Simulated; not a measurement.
# NbIr on a mismatched substrate

All numbers below come from DFT PBE, scalar-relativistic, plane waves, PAW. (420 eV cutoff, 14×14×12 k-mesh, Gaussian smearing of 0.10 eV, no spin polarisation)

The relaxed crystal:

```yaml
crystal:
  lattice:
    - [2.87359, 0.00000, 0.00000]
    - [0.00000, 2.87359, 0.00000]
    - [0.00000, 0.00000, 3.88968]
  atoms:
    - { symbol: Nb, position: [0.50000, 0.50000, 0.50000] }
    - { symbol: Ir, position: [0.00000, 0.00000, 0.00000] }
```

The a-b plane is strained alike in both directions, as on a substrate, while c and the atoms relax within the symmetry that the strain leaves. Stress is positive in compression; energies are free energies at the smearing used, per atom. In a metal the modulus and the response of c depend on the k mesh and the smearing, and in simple metals such as Al they can be off by tens of per cent.

Spin–orbit coupling is left out, which can shift energies with elements as heavy as these.

```tsv
strain (%)	c (Å)	σ in plane (GPa)	ΔE (meV/atom)
-6.0	4.1379	26.76	146.95
-4.0	4.0540	15.91	61.85
-2.0	3.9679	7.63	15.85
+0.0	3.8897	-0.02	0.00
+2.0	3.8229	-7.48	15.76
+4.0	3.7531	-13.16	57.58
+6.0	3.6934	-18.84	122.21
```

Problem. Get the biaxial modulus twice, from the stresses and from the energies of the innermost pair.

Solution. From stress: M = −Δσ/Δε = (7.63 − (-7.48)) / 0.040 = 378 GPa. Two in-plane directions each store σε/2, so the energy density is Mε²: M = (mean ΔE)/(V ε²) = 15.80 meV / (16.060 Å³ × 0.020²) × 0.16022 GPa Å³/meV = 394 GPa. The two differ by 4 %: energies of a few meV carry noise.

Problem. How well does Mε², with M from the stresses, predict the outermost points?

Solution. 136.3 meV predicted against 146.9 computed at -6.0 %; 136.3 meV predicted against 122.2 computed at +6.0 %. Compression costs more than stretching, the usual sign of bonds that stiffen as they shorten.

Problem. How does c respond, and up to what thickness can a film with 1 % or 2 % misfit stay coherent on a thick substrate?

Solution. c answers with ε_c = −0.93 ε. In an isotropic solid that ratio is 2ν/(1 − ν), so ν = r/(2 + r) = 0.32. A film of thickness h stores Mε²h per area, 37.8 mJ/m² per nm at 1 %. The Matthews–Blakeslee balance for pure edge misfit dislocations, h = b/(8πf(1 + ν)) × (ln(h/b) + 1), with b taken as the in-plane vector a = 2.87 Å, solved by iteration, gives 2.9 nm at f = 1 % and 1.0 nm at 2 %. This is an isotropic estimate in which the moduli cancel; the real Burgers vector, glide system, anisotropy and slow kinetics can shift it by a factor of a few, mostly upward.

Wall-clock times with 2 atoms in the input, where recorded: PBE single point, 9.4 s; PBE cell relaxation (6 runs), 45 to 56 s each. They ran on one thread (processor not recorded). Launch command of the longest: `dft run input.yaml --threads 1 --pin off --max-ram 1331MiB --backend cpu --events-out ev --progress --plain --runs-dir out`. The times give a sense of scale, and aren't a controlled comparison. The program was a development build.
